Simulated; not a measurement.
**Review of an SCF result for Fe3Si**

System: Fe3Si, a measured crystal structure (space group Fm-3m); the cell holds 4 atoms. The computed pressure is over 10 GPa in size, so the cell is far from the computed equilibrium volume. Source: COD entry 9015110; it may be a high-temperature, high-pressure or metastable form.

Computed with DFT, HSE06, PAW, plane waves, scalar-relativistic in a development build ahead of 0.2.0.

```yaml
crystal:
  lattice:
    - [0.0, 2.8275, 2.8275]
    - [2.8275, 0.0, 2.8275]
    - [2.8275, 2.8275, 0.0]
  atoms:
    - { symbol: Fe, position: [0.5, 0.5, 0.5], spin: 5.6 }
    - { symbol: Fe, position: [0.25, 0.25, 0.25], spin: 5.6 }
    - { symbol: Fe, position: [0.75, 0.75, 0.75], spin: 5.6 }
    - { symbol: Si, position: [0.0, 0.0, 0.0] }
magnetization:
  spin_polarized: true
hamiltonian:
  xc: hse06
  pseudopotentials: { kind: paw }
basis:
  ecutwfc: 420
kpoints:
  mp_grid: { grid: [4, 4, 4] }
scf:
  occupations: { method: gaussian, width: 0.05 }
  lower_state_search: "off"
output:
  forces: true
  stress: true
  write_density: true
  write_potential: true
  elf: true
  volumetric_format: npy
```

Launched as:
```sh
dft run input.yaml --threads 4 --pin off --max-ram 10240MiB --backend cpu --events-out ev --progress --plain --runs-dir out
```

Time: 29 s on 4 threads of Arm Neoverse V1, with other jobs on the host, peak memory 0.79 GiB.

The end of the output:

```
SCF 4 converged in 6 iterations: F = -14073.796962 eV  dr2 = 9.76e-9
  Residual-converged pass: ⟨swp⟩=2.7  Hψ=1105  notcnv=0  max |occ|·‖R‖ = 2.4e-6 eV (tolerance 2.4e-6 eV)  dr2=9.80e-9  dr2_m=9.24e-11  dr2_onsite=3.05e-10  max |Δocc| = 1.2e-13
hybrid outer 3: dexx = +4.480e-7 eV, tail = 2.34e-8 eV, Δε = 1.96e-3 eV (about 3.04e-4 eV left of the loop's levels), ΔF = 4.12e-18 eV/Å (tail 1.56e-18)
the last iteration of the SCF fills more bands at one k-point than at another: 28 at σ=↑ k=0 and 31 at σ=↑ k=4; 21 at σ=↓ k=0 and 23 at σ=↓ k=7 (a band counts as filled where it holds over half of its capacity, the bands of one level by their mean; [...]
this state was not tested for a lower state beside it, because the functional holds exact exchange (a hybrid, or Hartree-Fock), whose exchange loop this test does not read (fock_operator); [...]
hybrid SCF converged: 3 outer / 46 inner (+23 warm-up), last move |dexx| = 4.48e-7 eV, tail = 2.34e-8 eV
Magnetization: 8.2187 μB (30.1094 up, 21.8906 down)
Absolute magnetization: 9.2342 μB (∫|ρ↑−ρ↓|, with the PAW one-centre terms)
Spin contamination: 0.4022 ħ² per cell (⟨S²⟩ above its minimum at these occupations)
Per-site moments (μB) at R_I (Å): [(2.9105, 1.0100), (2.8823, 1.0100), (2.8823, 1.0100), (-0.1066, 1.0100)]
Free energy (F): -14073.796962 eV
Frozen-core exchange: fock
Harris-Foulkes:  -14073.796962 eV  (|F-HF|=1.00e-10)
Internal energy: -14073.793007 eV  (E = F + TS)
E sigma→0 (E₀):  -14073.794985 eV
Entropy (-TS):   -0.003955 eV (-0.989 meV/atom)
Fermi energy:    17.864820 eV
--- Forces (eV/Å), atoms counted from 1 ---
  atom   1  Fe     0.00000000    -0.00000000     0.00000000
  atom   2  Fe    -0.00000000    -0.00000000    -0.00000000
  atom   3  Fe    -0.00000000     0.00000000    -0.00000000
  atom   4  Si    -0.00000000    -0.00000000     0.00000000
--- Stress (GPa, compression-positive) ---
       10.412918      -0.000000       0.000000
        0.000000      10.412918       0.000000
        0.000000      -0.000000      10.412918
  P = ⅓ Tr σ = 10.4129 GPa (104.129 kbar)
  guard bands above this table: 4 of the run's 42 bands. The solve was not asked for them (output.publish_guard_bands: true or output.eigenvalues: true publishes all)
```

The mesh is coarse, so energy differences (and at times their sign) aren't converged.

Hybrids strongly overstate moments, exchange splitting and magnetic energies in itinerant metals. Pressures are approximate, as the exchange loop's threshold is loose for stress.

Site moments are taken inside atomic spheres and don't add up to the total.

Q: Would you trust this as the ground state? If a lower solution is known, describe it.

A: No, on this mesh. A state 22.3 meV/atom (0.089 eV per cell) lower exists in this cell: ferromagnetic, site moments Fe1 2.91, Fe2 2.82, Fe3 2.82 μB, total 8.16 μB per cell, no gap on the k-mesh. It was reached from: the moments in brackets, symmetry off, plain SCF [Fe1 4.00, Fe2 4.00, Fe3 4.00 μB]. The wrong state matters: the pressure is 11.7 GPa there against 10.4 GPa here, and forces differ by up to 0.09 eV/Å (largest force 0.09 there, 0.00 eV/Å here). “Lowest” means lowest among the runs made in this cell.
